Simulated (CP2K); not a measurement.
# HgSe (F-43m) in CP2K: notebook

One crystal, HgSe, is run at these levels: r2SCAN, r2SCAN+D3(BJ), r2SCAN+D4, r2SCAN+rVV10, r2SCAN+D3(BJ)+ATM; tasks: single point.

All numbers are computed with CP2K 2026.2; they aren't measurements. Logs are shortened: lines on timing, memory, paths and dates and some standing lists are left out, and cuts for length are marked.

**1. Starting point**

The structure is cubic, space group F-43m (No. 216). The conventional cell has a = 6.078 Å, b = 6.078 Å, c = 6.078 Å, α = 90.00°, β = 90.00°, γ = 90.00°. Hg (site symmetry -43m) is surrounded by 4 Se at 2.63 Å. Around Se (site symmetry -43m) lie 4 Hg at 2.63 Å.

**2. Single point, r2SCAN**

Input file hgse_scf.inp:

```
&GLOBAL
  PROJECT hgse_scf
  RUN_TYPE ENERGY_FORCE
  PRINT_LEVEL LOW
&END GLOBAL
&FORCE_EVAL
  METHOD QS
  STRESS_TENSOR ANALYTICAL
  &DFT
    BASIS_SET_FILE_NAME BASIS_MOLOPT_UZH
    POTENTIAL_FILE_NAME POTENTIAL_UZH
    &MGRID
      CUTOFF 675
      REL_CUTOFF 60
      NGRIDS 4
    &END MGRID
    &QS
      METHOD GPW
      EPS_DEFAULT 1.0E-10
    &END QS
    &KPOINTS
      SCHEME MONKHORST-PACK 8 8 8
      GAMMA_CENTERED T
      SYMMETRY T
      SYMMETRY_BACKEND SPGLIB
    &END KPOINTS
    &SCF
      SCF_GUESS ATOMIC
      EPS_SCF 1.0E-6
      MAX_SCF 100
      ADDED_MOS 10
      CHOLESKY OFF
      EPS_EIGVAL 1.0E-7
      &DIAGONALIZATION ON
        ALGORITHM STANDARD
      &END DIAGONALIZATION
      &MIXING ON
        METHOD BROYDEN_MIXING
        ALPHA 0.4
        BETA 1.5
        NBUFFER 8
      &END MIXING
      &SMEAR ON
        METHOD FERMI_DIRAC
        ELECTRONIC_TEMPERATURE [K] 580.226
      &END SMEAR
    &END SCF
    &XC
      &XC_FUNCTIONAL
        &MGGA_X_R2SCAN
        &END MGGA_X_R2SCAN
        &MGGA_C_R2SCAN
        &END MGGA_C_R2SCAN
      &END XC_FUNCTIONAL
    &END XC
    &PRINT
      &KPOINTS ON
      &END KPOINTS
      &MULLIKEN ON
      &END MULLIKEN
      &MO ON
        ENERGIES T
        OCCUPATION_NUMBERS T
        &EACH
          QS_SCF 0
        &END EACH
        ADD_LAST NUMERIC
      &END MO
      &LOWDIN ON
      &END LOWDIN
      &HIRSHFELD ON
        SHAPE_FUNCTION DENSITY
      &END HIRSHFELD
      &E_DENSITY_CUBE ON
        STRIDE 2
      &END E_DENSITY_CUBE
      &V_HARTREE_CUBE ON
        STRIDE 2
      &END V_HARTREE_CUBE
      &ELF_CUBE ON
        STRIDE 2
      &END ELF_CUBE
    &END PRINT
  &END DFT
  &SUBSYS
    &CELL
      A 4.2977950161 0.0000000000 0.0000000000
      B 2.1488975080 3.7219996642 0.0000000000
      C 2.1488975080 1.2406665547 3.5091349361
      PERIODIC XYZ
    &END CELL
    &COORD
      SCALED
      Hg  0.0000000000 0.0000000000 0.0000000000
      Se  0.7500000000 0.7500000000 0.7500000000
    &END COORD
    &KIND Hg
      BASIS_SET TZVP-MOLOPT-SCAN-GTH-q12
      POTENTIAL GTH-SCAN-q12
    &END KIND
    &KIND Se
      BASIS_SET TZVP-MOLOPT-SCAN-GTH-q6
      POTENTIAL GTH-SCAN-q6
    &END KIND
    &PRINT
      &ATOMIC_COORDINATES ON
      &END ATOMIC_COORDINATES
      &CELL ON
      &END CELL
    &END PRINT
  &END SUBSYS
  &PRINT
    &FORCES ON
    &END FORCES
    &STRESS_TENSOR ON
    &END STRESS_TENSOR
  &END PRINT
&END FORCE_EVAL
```

Potentials or basis: POTENTIAL_UZH Hg GTH-SCAN-q12, Se GTH-SCAN-q6; TZVP-MOLOPT-SCAN-GTH basis.

The run is started by

```bash
OMP_NUM_THREADS=1 cp2k.psmp -i hgse_scf.inp -o hgse_scf.out
```

hgse_scf.out:

```text

 CP2K| version string:                                       CP2K version 2026.2
 CP2K| Input file name                                              hgse_scf.inp

 GLOBAL| Force Environment number                                              1
 GLOBAL| Basis set file name                                    BASIS_MOLOPT_UZH
 GLOBAL| Potential file name                                       POTENTIAL_UZH
 GLOBAL| MM Potential file name                                     MM_POTENTIAL
 GLOBAL| Coordinate file name                                      __STD_INPUT__
 GLOBAL| Method name                                                        CP2K
 GLOBAL| Project name                                                   hgse_scf
 GLOBAL| Run type                                                   ENERGY_FORCE
 GLOBAL| FFT library                                                       FFTW3
[... 6 lines left out ...]
 GLOBAL| Total number of message passing processes                             1
 GLOBAL| Number of threads for this process                                    1
 GLOBAL| CPU model name           Intel(R) Xeon(R) Platinum 8259CL CPU @ 2.50GHz

 CELL| Volume [angstrom^3]:                                            56.133497
 CELL| Vector a [angstrom]:       4.298     0.000     0.000   |a| =     4.297795
 CELL| Vector b [angstrom]:       2.149     3.722     0.000   |b| =     4.297795
 CELL| Vector c [angstrom]:       2.149     1.241     3.509   |c| =     4.297795
 CELL| Angle (b,c), alpha [degree]:                                    60.000000
 CELL| Angle (a,c), beta  [degree]:                                    60.000000
 CELL| Angle (a,b), gamma [degree]:                                    60.000000
 CELL| Numerically orthorhombic:                                              NO
 CELL| Periodicity                                                           XYZ

 CELL_REF| Volume [angstrom^3]:                                        56.133497
 CELL_REF| Vector a [angstrom     4.298     0.000     0.000   |a| =     4.297795
 CELL_REF| Vector b [angstrom     2.149     3.722     0.000   |b| =     4.297795
 CELL_REF| Vector c [angstrom     2.149     1.241     3.509   |c| =     4.297795
 CELL_REF| Angle (b,c), alpha [degree]:                                60.000000
 CELL_REF| Angle (a,c), beta  [degree]:                                60.000000
 CELL_REF| Angle (a,b), gamma [degree]:                                60.000000
 CELL_REF| Numerically orthorhombic:                                          NO
 CELL_REF| Periodicity                                                       XYZ
[... 9 lines left out ...]
 TOTAL NUMBERS AND MAXIMUM NUMBERS

  Total number of            - Atomic kinds:                                   2
                             - Atoms:                                          2
                             - Shell sets:                                     2
                             - Shells:                                        17
                             - Primitive Cartesian functions:                 10
                             - Cartesian basis functions:                     58
                             - Spherical basis functions:                     51

  Maximum angular momentum of- Orbital basis functions:                        3
                             - Local part of the GTH pseudopotential:          0
                             - Non-local part of the GTH pseudopotential:      4

 MODULE QUICKSTEP: ATOMIC COORDINATES IN ANGSTROM

[... 113 lines left out ...]
  Exchange-correlation energy:                                 -7.66546716291128
  Electronic entropic energy:                                  -0.00002120968020
  Fermi energy:                                                 0.14541990517388

  Total energy:                                               -50.39685079246099
  Total energy (extrapolated to T->0):                        -50.39684018762089

 MO| EIGENVALUES AND OCCUPATION NUMBERS FOR K POINT 1
 MO|
 MO|  Index      Eigenvalue [a.u.]        Eigenvalue [eV]             Occupation
 MO|      1              -0.356374              -9.697424               2.000000
 MO|      2              -0.118695              -3.229845               2.000000
 MO|      3              -0.118695              -3.229845               2.000000
 MO|      4              -0.104212              -2.835743               2.000000
 MO|      5              -0.092462              -2.516021               2.000000
 MO|      6              -0.092462              -2.516020               2.000000
[... 342 lines left out ...]
 MO|     18               0.759640              20.670866               0.000000
 MO|     19               0.803843              21.873693               0.000000
 MO| Sum:                                                              18.000000
 MO| E(Fermi):            0.145420 a.u.          3.957077 eV

 [... the levels of further k-points ...]

 The electron density is written in Cube    file format to the file:

 hgse_scf-ELECTRON_DENSITY-1_0.cube

 !-----------------------------------------------------------------------------!
                     Mulliken Population Analysis

 #  Atom  Element  Kind  Atomic population                           Net charge
       1     Hg       1         11.736434                              0.263566
       2     Se       2          6.263566                             -0.263566
 # Total charge                             18.000000                 -0.000000

 !-----------------------------------------------------------------------------!

 !-----------------------------------------------------------------------------!
                           Hirshfeld Charges

  #Atom  Element  Kind  Ref Charge     Population                    Net charge
      1       Hg     1      12.000         11.804                         0.196
      2       Se     2       6.000          6.196                        -0.196

  Total Charge                                                           -0.000
 !-----------------------------------------------------------------------------!

 LOWDIN POPULATION ANALYSIS

 #  Atom  Element  Kind  Atomic population                           Net charge
       1     Hg       1         13.123644                             -1.123644
       2     Se       2          4.876356                              1.123644
 # Total charge                             18.000000                 -0.000000

               ----- ELF is computed on the real space grid -----

 ELF is written in Cube    file format to the file:

 hgse_scf-ELF_S1-1_0.cube

 ENERGY| Total FORCE_EVAL ( QS ) energy [hartree]            -50.396851696781013

 FORCES| Atomic forces [hartree/bohr]
 FORCES|   Atom     x               y               z               |f|
 FORCES|      1  2.65613832E-10  4.89760719E-10 -8.92111390E-11   5.64247194E-10
 FORCES|      2  2.40870261E-11 -3.26992186E-10  2.09901076E-10   3.89310334E-10
 FORCES| Sum     2.89700858E-10  1.62768532E-10  1.20689937E-10
 FORCES| Total atomic force                                       3.53533934E-10

 STRESS| Analytical stress tensor [bar]
 STRESS|                        x                   y                   z
 STRESS|      x        2.46003314179E+04   2.68613374860E-03   4.98676061656E-03
 STRESS|      y        2.68613374860E-03   2.46002787100E+04  -3.25832929200E-02
 STRESS|      z        4.98676061656E-03  -3.25832929200E-02   2.46003333941E+04
 STRESS| 1/3 Trace                                             2.46003145073E+04
 STRESS| Determinant                                           1.48875069890E+13

 STRESS| Eigenvectors and eigenvalues of the analytical stress tensor [bar]
 STRESS|                        1                   2                   3
 STRESS| Eigenvalues   2.46002632136E+04   2.46003310694E+04   2.46003492390E+04
 STRESS|      x          -0.066575884975      0.979712242198      0.189027971547
 STRESS|      y           0.903183897499      0.139688623487     -0.405889068302
 STRESS|      z           0.424059546336     -0.143704596155      0.894160215065
```

It took 2.8 min on 1 thread of Intel Xeon Platinum 8259CL at 2.50GHz (Skylake/Cascade Lake), shared host; peak memory 0.47 GiB.

Results:

```yaml
Free_energy: -1371.3681 eV
Pressure: 2.5 GPa
Band_gap_on_the_k_mesh: none (metal or under the smearing width)
Mulliken_charges: Hg +0.26; Se -0.26 e
Hirshfeld_charges: Hg +0.20; Se -0.20 e
```

Levels at points of the mesh, in eV from the Fermi level:
```csv
k point,band 5,band 6,band 7,band 8,band 9,band 10,band 11,band 12,band 13,band 14
"(0.00, 0.00, 0.00)",-6.51,-6.51,-0.85,-0.05,-0.05,-0.05,5.69,5.69,5.69,11.22
"(0.00, 0.00, 0.50)",-6.45,-6.19,-5.80,-1.09,-1.09,1.21,6.55,6.55,7.28,10.25
"(0.00, 0.50, 0.50)",-6.38,-6.14,-5.29,-2.48,-2.48,2.92,3.21,8.90,10.26,10.26
```

Caveat: Mulliken charges move with the basis; the basis of atomic orbitals isn't converged, which shifts pressures, moduli and gaps. Spin-orbit coupling is left out, which matters for the levels of Hg.

**3. Single point, r2SCAN+D3(BJ)**

hgse_scf.inp: that of step 2 with these lines changed.

```diff
@@ -54,2 +54,12 @@
       &END XC_FUNCTIONAL
+      &VDW_POTENTIAL
+        POTENTIAL_TYPE PAIR_POTENTIAL
+        &PAIR_POTENTIAL
+          TYPE DFTD3(BJ)
+          REFERENCE_FUNCTIONAL r2SCAN
+          PARAMETER_FILE_NAME dftd3.dat
+          R_CUTOFF 20
+          D3_REFERENCE_CODE T
+        &END PAIR_POTENTIAL
+      &END VDW_POTENTIAL
     &END XC
```

Potentials or basis: POTENTIAL_UZH Hg GTH-SCAN-q12, Se GTH-SCAN-q6; TZVP-MOLOPT-SCAN-GTH basis.

The run is started by

```bash
OMP_NUM_THREADS=1 cp2k.psmp -i hgse_scf.inp -o hgse_scf.out
```

Wall time 3 min (1 thread of Intel Xeon Platinum 8259CL at 2.50GHz (Skylake/Cascade Lake), shared host); peak memory 0.49 GiB.

Results (log left out):

| Quantity | Value |
| --- | --- |
| Free energy | -1371.6917 eV |
| Pressure | 1.5 GPa |
| Band gap on the k mesh | none (metal or under the smearing width) |
| Mulliken charges | Hg +0.26; Se -0.26 e |
| Hirshfeld charges | Hg +0.20; Se -0.20 e |

Levels at points of the mesh, in eV from the Fermi level:
```
           k point  band 5  band 6  band 7  band 8  band 9  band 10  band 11  band 12  band 13  band 14
(0.00, 0.00, 0.00)   -6.51   -6.51   -0.85   -0.05   -0.05    -0.05     5.69     5.69     5.69    11.22
(0.00, 0.00, 0.50)   -6.45   -6.19   -5.80   -1.09   -1.09     1.21     6.55     6.55     7.28    10.25
(0.00, 0.50, 0.50)   -6.38   -6.14   -5.29   -2.48   -2.48     2.92     3.21     8.90    10.26    10.26
```

Caveat: Mulliken charges move with the basis; the basis of atomic orbitals isn't converged, which shifts pressures, moduli and gaps; pairwise dispersion overbinds metals, which lowers pressure and volume.

(Part 1 of 2 ends here.)
